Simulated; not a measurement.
MgAu under pressure: fit and missing row

MgAu, Pm-3m, a = 3.272 Å. The structure is a COD entry; whether it is the stable form wasn't checked. The program: r2SCAN, PAW, 500 eV, Γ-centred 14×14×14 mesh on 2 atoms, Gaussian smearing 0.10 eV; no spin polarisation. Cell and atoms are relaxed at each pressure, and no other structure is tried, so the rows at high pressure may lie past a change of phase.

| V (Å³/atom) | P (GPa) |
| --- | --- |
| 11.890 | 89.98 |
| 13.254 | 49.99 |
| ? | 25.00 |
| 15.812 | 12.00 |
| 16.828 | 4.00 |
| 17.334 | 0.93 |
| 17.508 | -0.02 |
| 17.701 | -1.00 |

Task: Take V0 = 17.508 Å³/atom, count pressures from its P0 = -0.02 GPa, fit the third-order Birch–Murnaghan form to the other rows, and predict the missing volume.

Result: With the Eulerian strain f = ½[(V0/V)^(2/3) − 1] and y = (P − P0)/[3f(1 + 2f)^(5/2)], the form is the line y = B0 + 1.5 B0 (B0′ − 4) f. Rows (f, y): 0.14715, 107.0; 0.10195, 102.8; 0.03514, 96.2; 0.01338, 93.8; 0.00334, 93.2; -0.00364, 91.4. Means f = 0.04955, y = 97.400; Σ(Δf)² = 0.01875, ΣΔfΔy = 1.881; the slope is their ratio. y = 92.43 + 100.3 f GPa, so B0 = 92.4 GPa and B0′ = 4 + 2 × (100.3)/(3 × 92.43) = 4.72. P = 25.00 GPa is met at f = 0.06283 (y = 98.73), so V = V0 (1 + 2f)^(−3/2) = 14.660 Å³/atom. The run gave 14.668 Å³/atom, so the fit is 0.008 Å³/atom too low, a small miss on the scale of the series.

Spin–orbit coupling is left out, which can shift energies with elements as heavy as these.

Timing: 8 of the runs behind this (inputs of 2 atoms) needed 18 to 40 s of wall time each (median 33 s), on one thread of Arm Neoverse V1. Of these: r2SCAN cell relaxation, 36 s. Launch command: `dft run input.yaml --threads 1 --pin off --max-ram 2560MiB --backend cpu --events-out ev --progress --plain --runs-dir out`. The hosts were shared with other jobs. The program was a development build.
